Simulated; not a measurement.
**SnPbSe₂: what symmetry allows forces and stress to be**

```yaml
crystal:
  lattice:
    - [2.51330, 1.06645, 6.78061]
    - [-1.63254, 1.00513, 6.52173]
    - [0.38729, -2.66017, 6.75524]
  atoms:
    - { symbol: Sn, position: [0.50000, 0.50000, 0.50000] }
    - { symbol: Pb, position: [0.00000, 0.00000, 0.00000] }
    - { symbol: Se, position: [0.70951, 0.69676, 0.84224] }
    - { symbol: Se, position: [0.29049, 0.30324, 0.15776] }
```

These are results of DFT PBEsol, scalar-relativistic, plane waves, PAW, not measurements.

Settings: cutoff 420 eV, Γ-centred mesh 10×12×10 on the computed 4-atom cell, Gaussian smearing of 0.10 eV; no spin polarisation.

This distorted cell has space group P-1, with 2 operations.

Q: Without a calculation: in which directions can each atom feel a force?

A: A force must be left unchanged by every operation that keeps its atom in place, so it lies in the space that those operations leave fixed. Atoms that the group maps onto each other feel forces of one size.
```csv
atom,site symmetry,operations at the site,equivalent to atom,allowed force (Cartesian)
Sn1,-1,2,1,none
Pb2,-1,2,2,none
Se3,1,1,3,any direction
Se4,1,1,3,any direction
```

That leaves 3 independent force components of 12. A relaxation in this cell that keeps the symmetry moves the atoms in these directions alone.

Q: And the stress tensor?

A: It must be invariant under the point group, which leaves 6 independent components.

Q: Do the computed values obey this?

A: Yes. Forces (eV/Å):
```
Sn1  0.000  0.000  0.000
Pb2  0.000  0.000  0.000
Se3 -1.466  1.778  1.297
Se4  1.466 -1.778 -1.297
```

Stress (GPa, compression positive, xx yy zz yz xz xy): 13.66 3.85 11.59 2.98 -11.22 -6.37. The program imposes the same operations on density, forces and stress, so this confirms the analysis and is no independent test of the calculation.

Spin–orbit coupling is left out, which can shift energies with elements as heavy as these.

Timing: the PBEsol single point behind this (4 atoms in its input) took 3.8 min of wall time on one thread (processor not recorded). The program was a development build.
